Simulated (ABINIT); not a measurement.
Crystal: SrMoO3.

```
Mo Sr O
1.0
     4.08058    0.00000    0.00000
     0.00000    4.08058    0.00000
     0.00000    0.00000    4.08058
Mo Sr O
1 1 3
Direct
  0.00000 0.00000 0.00000
  0.50000 0.50000 0.50000
  0.00000 0.00000 0.50000
  0.00000 0.50000 0.00000
  0.50000 0.00000 0.00000
```

The cell is a database's computed one.

Base run:

| Property | Result |
| --- | --- |
| Program | ABINIT 10.8.3 (patched build) |
| Functional | rPW86PBE |
| Potentials or basis | JTH PAW PBE v2.0 |
| Cutoff | 626 eV |
| k mesh | 7 × 7 × 7 |
| Occupations | fermi-dirac, width 0.05 eV |
| Spin | no spin polarisation |

Its results: band gap on the k mesh none (metal or under the smearing width); pressure -5.1 GPa.

Problem. After a change of settings the same cell gave: band gap on the k mesh none (metal or under the smearing width); pressure -15.1 GPa. Which change was it?
A. functional from rPW86PBE to AM05
B. functional from rPW86PBE to BP86
C. functional from rPW86PBE to HCTH407
D. functional from rPW86PBE to PBEsol; k mesh from 7 × 7 × 7 to 3 × 3 × 3

Solution. A.

Caveats: the PAW data sets were made with another functional, which shifts forces and pressure a little (some runs); so large a pressure means that the cell lies far from this level's equilibrium, or that cutoff or potentials fall short (some runs); the potentials were made for another functional, which shifts forces and pressure (some runs).

Runs at the PBE level aren't shown here.

Cost: 6 timed runs behind this (inputs of 5 atoms) needed 27 s to 3.1 min of wall time each (median 2.5 min), on one thread of Arm Neoverse V1. Of these: PBEsol single point, 27 s; rPW86PBE band structure, 2.5 min; HCTH407 band structure, 2.5 min; BP86 band structure, 2.5 min; AM05 band structure, 3.1 min. Launch command: `abinit run.abi > log 2>&1`. Each time covers all that its run computed. The hosts were shared, so the times are rough.
